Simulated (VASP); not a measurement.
A run of VASP 6.6.1 is set up as follows.

Contents of INCAR:

```
ALGO     = Normal         # electronic algorithm
EDIFF    = 1E-7           # SCF threshold, eV
ENCUT    = 520            # plane-wave cutoff, eV
GGA      = PE             # functional
ISIF     = 2              # what is computed and relaxed
ISMEAR   = -1             # smearing method
LASPH    = True           # aspherical terms in the spheres
LCHARG   = False          # write CHGCAR
LREAL    = False          # projectors in reciprocal space
LWAVE    = False          # write WAVECAR
NBANDS   = 20             # bands
NELM     = 80             # most SCF steps
PREC     = Accurate       # precision mode
SIGMA    = 0.05           # smearing width, eV
```

File KPOINTS:

```
k-points
0
Gamma
  9 9 5
```

File POSCAR:

```
TiCl2
1.0
    3.5610000000      0.0000000000      0.0000000000
   -1.7805000000      3.0839164629      0.0000000000
    0.0000000000      0.0000000000      5.8750000000
Ti Cl
1 2
Direct
    0.0000000000      0.0000000000      0.0000000000
    0.6666666667      0.3333333333      0.7500000000
    0.3333333333      0.6666666667      0.2500000000
```

Potentials or basis: VASP PAW PBE potentials, release 64 (Ti_sv, Cl).

Command:

```console
$ cat potpaw_PBE.64/Ti_sv/POTCAR potpaw_PBE.64/Cl/POTCAR > POTCAR
$ mpirun -np 1 vasp_std > vasp.out
```

(1) What does it give for the largest force?

(2) Predict the band gap on the k mesh.

(3) Predict the pressure.

Results:

(1) 0.249 eV/Å.

(2) none (metal or under the smearing width).

(3) -3.3 GPa.

Caveat: the cell's inner coordinates are idealised or old, which leaves forces on the atoms; this functional lacks dispersion, which binds the layers, so the pressure and a relaxed spacing across them are unreliable; semilocal functionals often make such compounds metallic where correlation or magnetic order opens a gap, which also shifts bond lengths.

The PBE single point behind this (3 atoms in its input) took 42 s on one MPI rank of Intel Xeon Platinum 8559C (Emerald Rapids). The host was shared, so the time is rough.
